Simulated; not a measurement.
# TiS2 (P-3m1): further runs

The runs below take TiS2 through relaxation of cell and atoms, single point, with RPBE, revPBE, BLYP, PBE.

Everything below comes from runs of the program. Logs are shortened: lines on timing, memory, paths and dates and some standing lists are left out, and cuts for length are marked.

**1. Starting point**

It takes space group P-3m1 (No. 164, trigonal). Conventional cell: a = 3.412 Å, b = 3.412 Å, c = 5.695 Å, α = 90.00°, β = 90.00°, γ = 120.00°. Around Ti (site symmetry -3m) lie 6 S at 2.43 Å. S (site symmetry 3m) is surrounded by 3 Ti at 2.43 Å.

**2. Relaxation of cell and atoms, RPBE**

input.yaml reads:

```yaml
crystal:
  lattice:
    - [3.412, 0.0, 0.0]
    - [-1.706, 2.9548786777, 0.0]
    - [0.0, 0.0, 5.695]
  atoms:
    - { symbol: Ti, position: [0.0, 0.0, 0.0] }
    - { symbol: S, position: [0.6666666667, 0.3333333333, 0.75] }
    - { symbol: S, position: [0.3333333333, 0.6666666667, 0.25] }
hamiltonian:
  xc: rpbe
  pseudopotentials: { kind: paw }
kpoints:
  mp_grid: { grid: [9, 9, 5] }
scf:
  occupations: { method: fermi_dirac, width: 0.05 }
output:
  forces: true
  stress: true
relax:
  f_tol: 0.01
  max_steps: 40
  cell: { stress_tol: 0.05 }
```

Potentials or basis: built-in PAW.

The run is started by

```bash
> dft run input.yaml --threads 2 --pin off --max-ram 5632MiB --backend cpu --events-out ev --progress --plain --runs-dir out
```

Output:

```text
Warning: RAYON_NUM_THREADS=2 ignored (pool sized by the plan → 2); use --threads N
Engine: dft, x86_64-unknown-linux-gnu
Pseudopotentials: kind: paw
Pseudopotential: Ti, paw, valence charge 12, recommended cutoff 420 eV (normal), Ti.paw
Pseudopotential: S, paw, valence charge 6, recommended cutoff 420 eV (normal), S.paw
Functional definition: RPBE
  parameter kappa = 0.804
  parameter beta = 0.06672455060314922
  exchange = rpbe_x(kappa = kappa, mu = beta*pi^2/3)
  correlation = pbe_c(beta = beta)
Crystal: 3 atoms, lattice volume = 57.417 Å³
Basis set: ecut = 420 eV, 1123 PW (Γ), exchange–correlation on 48×48×80 points (8 copies of the dense FFT grid, shifted against one another)
Bands: 16, of which v1, the nominal top of the filled ones, is band 12 counted from 1 (11 counted from 0)
Symmetry: 12 space group operations
Space group: P-3m1 (ITA 164), of the structure as read, at distance tolerance 3.9e-5 Å
k-points: 50 of 405
Non-local potential: Ti, projectors of the file, l = 0: 3, l = 1: 2, l = 2: 3, l = 3: 1
Non-local potential: S, projectors of the file, l = 0: 2, l = 1: 2, l = 2: 2
PAW form: soft (Blöchl's): semilocal exchange-correlation on the pseudo side does not see the compensation charge
PAW frozen core: Ti, regenerated for the run's functional, and the local potential with it (the file was generated under x = pbe(κ = 0.804, μ = 0.2195149727645171), c = pbe(β = 0.06672455060314922))
PAW frozen core: S, regenerated for the run's functional, and the local potential with it (the file was generated under x = pbe(κ = 0.804, μ = 0.2195149727645171), c = pbe(β = 0.06672455060314922))
PAW one-centre angular grid: Ti, 590 points (default); XC on 64 Gauss nodes
PAW one-centre angular grid: S, 110 points (default); XC on 64 Gauss nodes
Initial density: superposition of atomic densities (neutral atoms: chi_scale 0, normalization atom), corrected by the library's trained network
Initial wavefunctions: pseudopotential atomic-orbital guess
Functional: x = rpbe, c = pbe(β = 0.06672455060314922)
SCF iter   1: F=—  HF=-4318.876180 eV  |F-HF|=—  |Δ(HF+E_count)|=         —  Δρ=5.84e-3  dr2=3.55e-2  ethr=1.77e-3  ⟨swp⟩=5.0  Hψ=4360  notcnv=0
preconditioner: auto → Kerker (q_TF=auto, 2.359 Å⁻¹)  [metal: Δε(μ)=0.062 eV  Ē_g=7.047 eV  σ=0.050 eV  W_gap=0.29  n_scr=10 (ndim 8)  ℏωp=19.6 eV  f_vac=0.009  D(μ)=0.41/eV (n_scr^D=2)]
SCF iter   2: F=—  HF=-4318.873713 eV  |F-HF|=—  |Δ(HF+E_count)|=   2.47e-3  Δρ=3.21e-3  dr2=1.07e-2  ethr=1.48e-4  ⟨swp⟩=1.8  Hψ=1277  notcnv=0
SCF iter   3: F=—  HF=-4318.873348 eV  |F-HF|=—  |Δ(HF+E_count)|=   3.65e-4  Δρ=3.48e-4  dr2=8.32e-5  ethr=4.45e-5  ⟨swp⟩=2.0  Hψ=887  notcnv=0
SCF iter   4: F=—  HF=-4318.873402 eV  |F-HF|=—  |Δ(HF+E_count)|=   5.40e-5  Δρ=7.08e-5  dr2=5.55e-6  ethr=3.47e-7  ⟨swp⟩=2.2  Hψ=1145  notcnv=0
SCF iter   5: F=—  HF=-4318.873409 eV  |F-HF|=—  |Δ(HF+E_count)|=   7.20e-6  Δρ=2.93e-5  dr2=1.29e-6  ethr=2.31e-8  ⟨swp⟩=2.0  Hψ=1152  notcnv=0
SCF iter   6: F=—  HF=-4318.873411 eV  |F-HF|=—  |Δ(HF+E_count)|=   2.21e-6  Δρ=9.66e-6  dr2=1.66e-7  ethr=5.37e-9  ⟨swp⟩=2.0  Hψ=1195  notcnv=0
SCF iter   7: F=-4318.873411 eV  HF=-4318.873411 eV  |F-HF|=2.20e-9  |Δ(HF+E_count)|=   1.34e-7  Δρ=2.57e-6  dr2=7.42e-9  ethr=4.17e-10  ⟨swp⟩=4.3  Hψ=2628  notcnv=0
SCF 1 converged in 7 iterations: F = -4318.873411 eV  dr2 = 7.42e-9
relax step   1: F+E_penalty+E_count = -4318.87341131 eV  Δ(F+E_penalty+E_count) = +0.000e0 eV  max|allowed force component| = 6.735e-2 eV/Å  Δτ_max = 0.0000 Å  P = +3.157 GPa  Ω = 57.417 Å³  (7 SCF iters, dr2 threshold 1.00e-7 eV, accepted)
Crystal: 3 atoms, lattice volume = 62.598 Å³
Basis set: ecut = 420 eV, 1225 PW (Γ), exchange–correlation on 48×48×80 points (8 copies of the dense FFT grid, shifted against one another)
Initial density: handed on by an earlier stage of this run
Initial wavefunctions: those handed on with the density
iter 1 solved again at ethr=6.74e-4 eV; its pass at ethr=3.10e-3 eV (dr2=1.62e-1 eV) is discarded
SCF iter   1: F=—  HF=-4318.971901 eV  |F-HF|=—  |Δ(HF+E_count)|=         —  Δρ=9.27e-3  dr2=1.61e-1  ethr=6.74e-4  ⟨swp⟩=1.0  Hψ=5476  notcnv=0
preconditioner: auto → none  [insulator: Δε(μ)=0.316 eV  Ē_g=6.912 eV  σ=0.050 eV  W_gap=0.91  n_scr=10 (ndim 8)  ℏωp=18.8 eV  f_vac=0.057  D(μ)=0.06/eV (n_scr^D=0)  ε∞_Penn≈8.4]
SCF iter   2: F=—  HF=-4319.067603 eV  |F-HF|=—  |Δ(HF+E_count)|=   9.57e-2  Δρ=2.97e-2  dr2=1.19e0  ethr=6.72e-4  ⟨swp⟩=3.0  Hψ=1394  notcnv=0  recentre
preconditioner: auto → LDOS  [metal: Δε(μ)=0.043 eV  Ē_g=6.502 eV  σ=0.050 eV  W_gap=0.21  n_scr=10 (ndim 8)  ℏωp=18.8 eV  f_vac=0.044  D(μ)=0.99/eV (n_scr^D=2)  β→1.0]
SCF iter   3: F=—  HF=-4318.951116 eV  |F-HF|=—  |Δ(HF+E_count)|=   1.16e-1  Δρ=5.20e-3  dr2=4.31e-2  ethr=6.72e-4  ⟨swp⟩=3.2  Hψ=1627  notcnv=0
[... 180 lines left out ...]
SCF 16 converged in 6 iterations: F = -4319.033535 eV  dr2 = 1.20e-9
relax step  16: F+E_penalty+E_count = -4319.03353451 eV  Δ(F+E_penalty+E_count) = -4.576e-6 eV  max|allowed force component| = 3.096e-3 eV/Å  Δτ_max = 0.0061 Å  P = +0.016 GPa  Ω = 79.570 Å³  energy of the carried Pulay correction = -2.474e-4 eV  (6 SCF iters, dr2 threshold 2.43e-8 eV, accepted)
Crystal: 3 atoms, lattice volume = 79.763 Å³
iter 1 solved again at ethr=3.54e-7 eV; its pass at ethr=3.10e-3 eV (dr2=8.50e-5 eV) is discarded
SCF iter   1: F=—  HF=-4319.033494 eV  |F-HF|=—  |Δ(HF+E_count)|=         —  Δρ=1.82e-4  dr2=7.68e-5  ethr=3.54e-7  ⟨swp⟩=2.9  Hψ=5483  notcnv=0
preconditioner: auto → LDOS  [insulator: Δε(μ)=0.197 eV  Ē_g=6.764 eV  σ=0.050 eV  W_gap=0.73  n_scr=10 (ndim 8)  ℏωp=16.6 eV  f_vac=0.253  D(μ)=0.33/eV (n_scr^D=2)  ε∞_Penn≈7.0  β→1.0]
SCF iter   2: F=—  HF=-4319.033593 eV  |F-HF|=—  |Δ(HF+E_count)|=   9.89e-5  Δρ=3.85e-4  dr2=4.60e-4  ethr=3.20e-7  ⟨swp⟩=2.3  Hψ=1234  notcnv=0
SCF iter   3: F=—  HF=-4319.033528 eV  |F-HF|=—  |Δ(HF+E_count)|=   6.51e-5  Δρ=2.14e-4  dr2=6.64e-5  ethr=3.20e-7  ⟨swp⟩=2.0  Hψ=1118  notcnv=0
SCF iter   4: F=—  HF=-4319.033520 eV  |F-HF|=—  |Δ(HF+E_count)|=   7.88e-6  Δρ=1.52e-5  dr2=3.95e-7  ethr=2.77e-7  ⟨swp⟩=2.0  Hψ=864  notcnv=0
SCF iter   5: F=—  HF=-4319.033519 eV  |F-HF|=—  |Δ(HF+E_count)|=   7.77e-7  Δρ=4.10e-6  dr2=6.77e-9  ethr=1.64e-9  ⟨swp⟩=2.0  Hψ=1200  notcnv=0
SCF iter   6: F=—  HF=-4319.033519 eV  |F-HF|=—  |Δ(HF+E_count)|=   8.11e-9  Δρ=7.17e-7  dr2=3.48e-10  ethr=2.82e-11  ⟨swp⟩=2.0  Hψ=1357  notcnv=0
SCF iter   7: F=-4319.033519 eV  HF=-4319.033519 eV  |F-HF|=4.55e-12  |Δ(HF+E_count)|=  2.51e-10  Δρ=1.42e-7  dr2=1.12e-11  ethr=1.00e-12  ⟨swp⟩=6.9  Hψ=4058  notcnv=0
SCF 17 converged in 7 iterations: F = -4319.033519 eV  dr2 = 1.12e-11
relax step  17: F+E_penalty+E_count = -4319.03351912 eV  Δ(F+E_penalty+E_count) = +1.539e-5 eV  max|allowed force component| = 3.624e-4 eV/Å  Δτ_max = 0.0023 Å  P = +0.001 GPa  Ω = 79.763 Å³  energy of the carried Pulay correction = -2.670e-4 eV  (7 SCF iters, accepted)
Basis set: ecut = 420 eV, 1543 PW (Γ), exchange–correlation on 48×48×108 points (8 copies of the dense FFT grid, shifted against one another)
iter 1 solved again at ethr=1.98e-7 eV; its pass at ethr=3.10e-3 eV (dr2=4.76e-5 eV) is discarded
SCF iter   1: F=—  HF=-4319.033555 eV  |F-HF|=—  |Δ(HF+E_count)|=         —  Δρ=1.34e-4  dr2=2.81e-6  ethr=1.98e-7  ⟨swp⟩=3.0  Hψ=6877  notcnv=0
preconditioner: auto → LDOS  [insulator: Δε(μ)=0.197 eV  Ē_g=6.763 eV  σ=0.050 eV  W_gap=0.73  n_scr=10 (ndim 8)  ℏωp=16.6 eV  f_vac=0.253  D(μ)=0.33/eV (n_scr^D=2)  ε∞_Penn≈7.0  β→1.0]
SCF iter   2: F=—  HF=-4319.033731 eV  |F-HF|=—  |Δ(HF+E_count)|=   1.77e-4  Δρ=4.78e-5  dr2=1.39e-5  ethr=1.17e-8  ⟨swp⟩=3.3  Hψ=1739  notcnv=0
SCF iter   3: F=—  HF=-4319.033725 eV  |F-HF|=—  |Δ(HF+E_count)|=   5.85e-6  Δρ=4.31e-5  dr2=2.99e-6  ethr=1.17e-8  ⟨swp⟩=2.1  Hψ=1116  notcnv=0
SCF iter   4: F=—  HF=-4319.033709 eV  |F-HF|=—  |Δ(HF+E_count)|=   1.61e-5  Δρ=2.08e-5  dr2=5.82e-7  ethr=1.17e-8  ⟨swp⟩=2.2  Hψ=1120  notcnv=0
SCF iter   5: F=—  HF=-4319.033722 eV  |F-HF|=—  |Δ(HF+E_count)|=   1.27e-5  Δρ=8.68e-6  dr2=1.25e-7  ethr=2.42e-9  ⟨swp⟩=2.2  Hψ=1146  notcnv=0
SCF iter   6: F=—  HF=-4319.033723 eV  |F-HF|=—  |Δ(HF+E_count)|=   1.04e-6  Δρ=1.40e-6  dr2=9.19e-9  ethr=5.22e-10  ⟨swp⟩=2.2  Hψ=1216  notcnv=0
SCF iter   7: F=—  HF=-4319.033723 eV  |F-HF|=—  |Δ(HF+E_count)|=   1.50e-8  Δρ=2.89e-7  dr2=3.54e-10  ethr=3.83e-11  ⟨swp⟩=2.2  Hψ=1113  notcnv=0
SCF iter   8: F=-4319.033723 eV  HF=-4319.033723 eV  |F-HF|=1.73e-11  |Δ(HF+E_count)|=  9.80e-10  Δρ=3.51e-8  dr2=2.53e-12  ethr=1.00e-12  ⟨swp⟩=5.0  Hψ=4136  notcnv=0
SCF 18 converged in 8 iterations: F = -4319.033723 eV  dr2 = 2.53e-12
relax step  18: F+E_penalty+E_count = -4319.03372290 eV  Δ(F+E_penalty+E_count) = -2.038e-4 eV  max|allowed force component| = 3.010e-4 eV/Å  Δτ_max = 0.0000 Å  P = -0.005 GPa  Ω = 79.763 Å³  stress off target by 7.95e-3 GPa  SCF on the basis re-selected at this cell (its energy is not comparable with the rows above)  (8 SCF iters)
basis re-selected at this cell: Δ(F+E_penalty+E_count) = -2.038e-4 eV, ΔP = -0.006 GPa vs the last step (what re-selecting the basis moved, of the pressure what is left beyond the Pulay correction that the steps carried, after the strain that the cell walked since its last selection, with what the two solves' SCF thresholds leave and, on support functions, any second-order correction that the steps lacked; it is no measure of the basis error at this ecutwfc). The dense FFT grid was sized anew with the basis: this SCF ran on 24×24×54 points, the steps before it on 24×24×50, so part of this shift can come from that change (see relax.cell in the input reference). This SCF's stress stands 7.95e-3 GPa from its target on what of the cell is left free (relax.cell.stress_tol is 5.00e-2 GPa) and its largest allowed force component is 3.01e-4 eV/Å (relax.f_tol is 1.00e-2 eV/Å): within both
SCF converged after 8 iterations
Free energy (F): -4319.033723 eV
Harris-Foulkes:  -4319.033723 eV  (|F-HF|=1.73e-11)
Internal energy: -4319.030601 eV  (E = F + TS)
E sigma→0 (E₀):  -4319.032162 eV
Entropy (-TS):   -0.003122 eV (-1.041 meV/atom)
Fermi energy:    4.076313 eV
--- Per-component energies (eV) ---
  E_band       = -304.658757
  E_kinetic    = 483.124178
  E_local      = -2719.143715  (includes V_loc(G=0)·N_el)
  E_nonlocal   = 60.522666
  E_hartree    = 1172.236304
  E_xc         = -292.405584
  E_vxc        = -296.650111  (∫ρ·V_xc dr)
  E_paw        = -2257.163495  (= ΣΔE_a)
  E_vpaw       = -176.984618  (= ΣTr[D̂ρ^β])
  E_aug_tail   = 0.000135  (compensation charges beyond the density's cutoff)
  E_ewald      = -766.075685
  E_core_change = -0.125406  (= ΣΔE_core)
  E_smearing   = -0.003122  (= −TS)
  E_closure    = 0.000000  (closes the sum)
  Σ components = -4319.033723   (vs F -4319.033723, Δ=0.00e0)
--- Forces (eV/Å), atoms counted from 1 ---
  atom   1  Ti     0.00000000     0.00000000     0.00000000
  atom   2  S      0.00000000    -0.00000000    -0.00030098
  atom   3  S     -0.00000000     0.00000000     0.00030098
  max |Σ_I F_I| component: 9.25e-18 eV/Å
--- Stress (GPa, compression-positive) ---
       -0.007946       0.000000       0.000000
        0.000000      -0.007946      -0.000000
        0.000000      -0.000000       0.000855
  P = ⅓ Tr σ = -0.0050 GPa (-0.050 kbar)
--- Relaxed structure (15 steps of the walk, 15 accepted, 3 SCFs on fresh bases) ---
  F+E_penalty+E_count = -4319.03372290 eV   max|allowed force component| = 3.010e-4 eV/Å   (the final SCF, on the basis selected at the relaxed cell)
  cell:  # Å, volume = 79.7634 Å³
    - [3.4567711678029323, -1.3633395475758733e-33, 1.3885553132208033e-16]
    - [-1.7283855839014661, 2.9936516463869403, -6.942776566104014e-17]
    - [2.3176502077400964e-16, 9.249437212335856e-32, 7.707825762050903]
  atoms:
    - { symbol: Ti, position: [-7.933172582543454e-35, -3.0778485933941685e-35, -8.122790639633863e-19] }
    - { symbol: S, position: [0.6666666666666666, 0.3333333333333333, 0.8159399789899029] }
    - { symbol: S, position: [0.3333333333333333, 0.6666666666666666, 0.18406002101009697] }
```

Run time: 10 s. Hardware: 2 threads of AMD EPYC 9R45 (Zen 5), shared host; peak memory 0.47 GiB.

Results:

```yaml
Free_energy: -4319.0337 eV
Relaxed_volume: 26.59 Å³/atom
Relaxed_cell: a = 3.457 Å, b = 3.457 Å, c = 7.708 Å, α = 90.00°, β = 90.00°, γ = 120.00°
Space_group_after_relaxing_to_0.05_Å: P-3m1 (No. 164)
Energy_gained_by_relaxing: 53.4 meV/atom
Ionic_steps: 18
Pressure_after_relaxing: 0.0 GPa
```

Step by step:
```tsv
step	energy change (eV)	largest force (eV/Å)	volume (Å³)
1	0.0000	0.0673	57.42
2	-0.0726	0.2089	62.60
3	-0.1100	0.0226	65.29
4	-0.1277	0.0280	67.74
5	-0.1300	0.0162	69.15
6	-0.1300	0.0063	69.02
7	-0.1420	0.0065	69.02
8	-0.1494	0.0003	70.91
9	-0.1558	0.0332	73.71
10	-0.1574	0.0041	75.41
11	-0.1575	0.0115	76.31
12	-0.1575	0.0052	76.28
13	-0.1593	0.0053	76.28
14	-0.1597	0.0012	77.09
15	-0.1601	0.0141	79.06
16	-0.1601	0.0031	79.57
17	-0.1601	0.0004	79.76
18	-0.1603	0.0003	79.76
```

Final structure:
```
CELL_PARAMETERS angstrom
3.45677 0.00000 0.00000
-1.72839 2.99365 0.00000
0.00000 0.00000 7.70783
ATOMIC_POSITIONS crystal
Ti 0.00000 0.00000 0.00000
S 0.66667 0.33333 0.81594
S 0.33333 0.66667 0.18406
```

Caveat: the volume moved by over 15 %; the plane-wave basis is chosen anew once the cell has moved, so the energies of steps on either side of that aren't comparable; this functional lacks dispersion, which binds the layers, so the pressure and a relaxed spacing across them are unreliable, and here the layers came unbound; the volume moved by +39 % from the deposited cell, more than functionals usually miss; the PAW data sets come from PBE, with cores solved anew for the run's functional, which leaves a small shift of forces and pressure. Zero-point motion and thermal expansion aren't in these numbers.

**3. Relaxation of cell and atoms, revPBE**

input.yaml, as its differences from that of step 2:

```diff
@@ -10,3 +10,3 @@
 hamiltonian:
-  xc: rpbe
+  xc: revpbe
   pseudopotentials: { kind: paw }
```

Potentials or basis: built-in PAW.

The run is started by

```bash
> dft run input.yaml --threads 2 --pin off --max-ram 5632MiB --backend cpu --events-out ev --progress --plain --runs-dir out
```

Wall time 9.2 s (2 threads of AMD EPYC 9R45 (Zen 5), shared host); peak memory 0.46 GiB.

The run converged. Its results:

- Free energy: -4315.8257 eV
- Relaxed volume: 27.38 Å³/atom
- Relaxed cell: a = 3.446 Å, b = 3.446 Å, c = 7.988 Å, α = 90.00°, β = 90.00°, γ = 120.00°
- Space group after relaxing (to 0.05 Å): P-3m1 (No. 164)
- Energy gained by relaxing: 46.2 meV/atom
- Ionic steps: 18
- Pressure after relaxing: 0.0 GPa
- Largest force after relaxing: 0.007 eV/Å

Forces on the atoms (eV/Å):
```
Ti   0.000  0.000  0.000
S    0.000  0.000  0.007
S    0.000  0.000 -0.007
```

The path:
```tsv
step	energy change (eV)	largest force (eV/Å)	volume (Å³)
1	0.0000	0.0860	57.42
2	-0.0563	0.2076	62.27
3	-0.0882	0.0469	64.83
4	-0.1026	0.0338	67.23
5	-0.1038	0.0098	69.00
6	-0.1041	0.0023	68.36
7	-0.1152	0.0025	68.36
8	-0.1229	0.0300	70.37
9	-0.1298	0.0272	73.14
10	-0.1324	0.0033	75.49
11	-0.1324	0.0210	76.44
12	-0.1325	0.0010	76.29
13	-0.1351	0.0013	76.29
14	-0.1363	0.0016	77.66
15	-0.1376	0.0311	80.51
16	-0.1378	0.0203	82.23
17	-0.1378	0.0069	82.15
18	-0.1385	0.0070	82.15
```

Final structure:
```xyz
3
Lattice="3.4459 0.0000 0.0000 -1.7230 2.9843 0.0000 0.0000 0.0000 7.9885" Properties=species:S:1:pos:R:3 pbc="T T T"
Ti    0.0000    0.0000    0.0000
S     1.7230    0.9948    6.5692
S     0.0000    1.9895    1.4193
```

Caveat: the volume moved by over 15 %; the plane-wave basis is chosen anew once the cell has moved, so the energies of steps on either side of that aren't comparable; this functional lacks dispersion, which binds the layers, so the pressure and a relaxed spacing across them are unreliable, and here the layers came unbound; the volume moved by +43 % from the deposited cell, more than functionals usually miss; the PAW data sets come from PBE, with cores solved anew for the run's functional, which leaves a small shift of forces and pressure. revPBE gives volumes clearly too large for solids.

(Part 1 of 2 ends here.)
